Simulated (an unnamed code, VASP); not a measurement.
# Two plane-wave programs on AlAs

File INCAR:

```
PREC = Accurate
ENCUT = 520
EDIFF = 1E-7
ISMEAR = 0
SIGMA = 0.03
LREAL = F
LASPH = T
NELM = 100
ALGO = Normal
ISIF = 2
LWAVE = F
LCHARG = F
GGA = PE
```

The input KPOINTS:

```
Automatic mesh
0
Gamma
  8 8 8
```

File POSCAR:

```
AlAs
1.0
    0.0000000000      2.8304000000      2.8304000000
    2.8304000000      0.0000000000      2.8304000000
    2.8304000000      2.8304000000      0.0000000000
As Al
1 1
Direct
    0.7500000000      0.7500000000      0.7500000000
    0.0000000000      0.0000000000      0.0000000000
```

Contents of input.yaml:

```yaml
crystal:
  lattice:
    - [0.0, 2.8304, 2.8304]
    - [2.8304, 0.0, 2.8304]
    - [2.8304, 2.8304, 0.0]
  atoms:
    - { symbol: As, position: [0.75, 0.75, 0.75] }
    - { symbol: Al, position: [0.0, 0.0, 0.0] }
hamiltonian:
  xc: pbe
  pseudopotentials: { kind: paw }
kpoints:
  mp_grid: { grid: [8, 8, 8] }
scf:
  occupations: { method: gaussian, width: 0.03 }
output:
  forces: true
  stress: true
  eigenvalues: true
```

Alike in both runs: task single point; functional PBE; k mesh 8 × 8 × 8; occupations gaussian, width 0.03 eV; no spin polarisation.

|  | VASP | unnamed code |
| --- | --- | --- |
| version | VASP 6.6.1 | unnamed code |
| potentials or method | VASP PAW PBE potentials, release 64 (As, Al) | unnamed-code PAW |
| plane-wave cutoff (eV) | 520 | 420 |
| valence electrons in the cell | 8 | 18 |

The unnamed code gave:

```
gap on the k mesh at the Fermi level (eV) : 1.44
least direct gap on the mesh (eV)         : 2.05
pressure (GPa)                            : 2.6
```

Task: Estimate VASP's values.

Result: gap on the k mesh at the Fermi level (eV): 1.43; least direct gap on the mesh (eV): 2.06; pressure (GPa): 2.8.

The two sets of potentials don't hold the same shells in valence.

A k mesh can miss the band edges. As with any semilocal functional, this PBE gap is likely too small.

Time and hardware:

- unnamed code: 2.8 s of wall time on 2 threads of an Intel Xeon at 2.5 GHz (Skylake/Cascade Lake), started by `dft run input.yaml --threads 2 --pin off --max-ram 5632MiB --backend cpu --events-out ev --progress --plain --runs-dir out`.

Each time is that of a single run on a host shared with other jobs, which can slow it. A run may also have computed things that aren't shown. The unnamed code was a development build. These times show the scale of the cost.
